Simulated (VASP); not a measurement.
The system is Mn.

```
CELL_PARAMETERS angstrom
-1.54050 1.54050 1.54050
1.54050 -1.54050 1.54050
1.54050 1.54050 -1.54050
ATOMIC_POSITIONS crystal
Mn 0.00000 0.00000 0.00000
```

This isn't the form of Mn at room conditions, which is a 58-atom cubic cell.

Base run:

- Program: VASP 6.6.1
- Functional: PBE
- Potentials or basis: VASP PAW PBE potentials, release 64 (Mn_GW)
- Cutoff: 550 eV
- k mesh: 12 × 12 × 12
- Occupations: gaussian, width 0.1 eV
- Spin: collinear spin, ferromagnetic start
- Starting moments: [4.0] μB

Its results: band gap on the k mesh none (metal or under the smearing width); pressure -10.1 GPa; net moment 3.09 μB per cell; site moments Mn +3.00 μB.

Question: The run is repeated on the same cell with these changes: further incar settings from ALGO = Fast; EDIFF = 1e-07 to ALGO = Fast; EDIFF = 1.00e-06; NBANDS = 14. What comes out?

Answer: Band gap on the k mesh none (metal or under the smearing width); pressure -34.5 GPa; net moment 1.48 μB per cell; site moments Mn +1.48 μB.

Caveats: the pressure on the cell as given is tens of GPa (some runs).

Run times: of two timed runs behind this (PBE single point), the shorter took 89 s of wall time and the longer 5.2 min, on one MPI rank of Intel Xeon Platinum 8375C (Ice Lake). The hosts were shared with other jobs, which can slow a run.
